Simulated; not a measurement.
**What a change of settings does to a run on Re**

The cell is a database entry far from equilibrium at this level of theory, probably a faulty or high-pressure entry; it serves as a test geometry alone.

First run: DFT, PBE, PAW with the program's default frozen-core files, scalar-relativistic.

Command: `dft run input.yaml --threads 1 --pin off --max-ram 2048MiB --backend cpu --events-out ev --progress --plain --runs-dir out` The run took 5 s on 1 thread of Arm Neoverse V1, with other jobs on the host, peak memory 0.38 GiB.

```yaml
crystal:
  lattice:
    - [2.6029010724, 0.0, 0.0]
    - [-1.3014505362, 2.2541784522, 0.0]
    - [0.0, 0.0, 4.162]
  atoms:
    - { symbol: Re, position: [0.3333333333, 0.6666666667, 0.25] }
    - { symbol: Re, position: [0.6666666667, 0.3333333333, 0.75] }
kpoints:
  mp_grid: { grid: [18, 18, 10] }
scf:
  occupations: { method: fermi_dirac, width: 0.05 }
hamiltonian:
  xc: pbe
  pseudopotentials: { kind: paw }
output:
  forces: true
  stress: true
  eigenvalues: true
  efg: { contact_densities: true }
basis:
  ecutwfc: 350
```

Result: converged; pressure 114.7 GPa; no gap on the k mesh; 6 SCF iterations.

No spin–orbit coupling, which matters for the heavy atoms here.

The input is then changed:

```diff
@@ -8,5 +8,5 @@
     - { symbol: Re, position: [0.6666666667, 0.3333333333, 0.75] }
 kpoints:
-  mp_grid: { grid: [18, 18, 10] }
+  mp_grid: { grid: [9, 9, 5] }
 scf:
   occupations: { method: fermi_dirac, width: 0.05 }
```

Task: Predict the outcome of the changed run.

Result: It converged; energy at zero smearing +1.2 meV/atom from the first run; pressure 114.9 GPa; no gap on the k mesh; 6 SCF iterations.

The results part of its log:

```
SCF 1 converged in 6 iterations: F = -21734.491106 eV  dr2 = 1.70e-10
  greatest PAW one-centre occupation: 1.000 electrons in one spin orbital (limit 2), on the Re atom at site 1 (counted from 0), in its partial waves of l = 0
SCF converged after 6 iterations
Free energy (F): -21734.491106 eV
Harris-Foulkes:  -21734.491106 eV  (|F-HF|=2.55e-11)
Internal energy: -21734.480375 eV  (E = F + TS)
E sigma→0 (E₀):  -21734.485741 eV
Entropy (-TS):   -0.010731 eV (-5.366 meV/atom)
Fermi energy:    29.712621 eV
--- Per-component energies (eV) ---
  E_band       = 17.908460
  E_kinetic    = 1112.240498
  E_local      = -1204.807153  (includes V_loc(G=0)·N_el)
  E_nonlocal   = 96.850353
  E_hartree    = 462.045184
  E_xc         = -817.502180
  E_vxc        = -620.578137  (∫ρ·V_xc dr)
  E_paw        = -17319.931916  (= ΣΔE_a)
  E_vpaw       = -289.887073  (= ΣTr[D̂ρ^β])
  E_aug_tail   = -0.000188  (compensation charges beyond the density's cutoff)
  E_ewald      = -4063.374973
  E_smearing   = -0.010731  (= −TS)
  E_closure    = 0.000000  (closes the sum)
  Σ components = -21734.491106   (vs F -21734.491106, Δ=0.00e0)
--- Forces (eV/Å), atoms counted from 1 ---
  atom   1  Re     0.00000000     0.00000000     0.00000000
  atom   2  Re     0.00000000    -0.00000000     0.00000000
  max |Σ_I F_I| component: 9.25e-18 eV/Å
--- Stress (GPa, compression-positive) ---
      112.322140       0.000000       0.000000
        0.000000     112.322140       0.000000
        0.000000       0.000000     119.966098
  P = ⅓ Tr σ = 114.8701 GPa (1148.701 kbar)
--- PAW observables at the nuclei: V_zz in 10²¹ V/m², potentials from the cell's mean, atoms counted from 1 ---
  atom   1  Re V_zz =    -8.493441   η = 0.0000   by run symmetry: allowed
            electrostatic potential = -15152.134443 V   contact ρ = 9543613.636682 e/Å³
  atom   2  Re V_zz =    -8.493441   η = 0.0000   by run symmetry: allowed
            electrostatic potential = -15152.134443 V   contact ρ = 9543613.636682 e/Å³
--- Band table (eV; the first three rows and the last of 36) ---
  k-point 0: bands = ["-50.0588", "-49.7667", "-13.2613", "-11.3022", "-11.3022", "-10.9743", "-10.9743", "-10.9143", "18.6144", "21.5752", "27.4682", "27.4682", "27.6625", "28.6294", "28.6294", "29.6817", "29.6817", "31.0632", "33.8837"]
  k-point 1: bands = ["-50.0313", "-49.7950", "-13.0575", "-11.2714", "-11.2714", "-11.1627", "-11.0061", "-11.0061", "19.2173", "21.7043", "27.2233", "27.2233", "27.3071", "28.2381", "28.2381", "29.6300", "30.5202", "30.5202", "33.9986"]
  k-point 2: bands = ["-49.9591", "-49.8689", "-12.5064", "-11.7850", "-11.1902", "-11.1902", "-11.0889", "-11.0889", "20.6627", "21.7091", "26.7451", "27.1419", "27.1419", "27.3915", "27.5462", "27.5462", "32.1647", "32.1647", "33.5774"]
  k-point 35: bands = ["-49.7283", "-49.7283", "-12.7545", "-12.7545", "-12.3939", "-12.1647", "-11.3546", "-11.3546", "23.9680", "23.9680", "24.3699", "25.3799", "27.2187", "27.2187", "29.4012", "30.2450", "33.8702", "33.8702", "40.5582"]
```
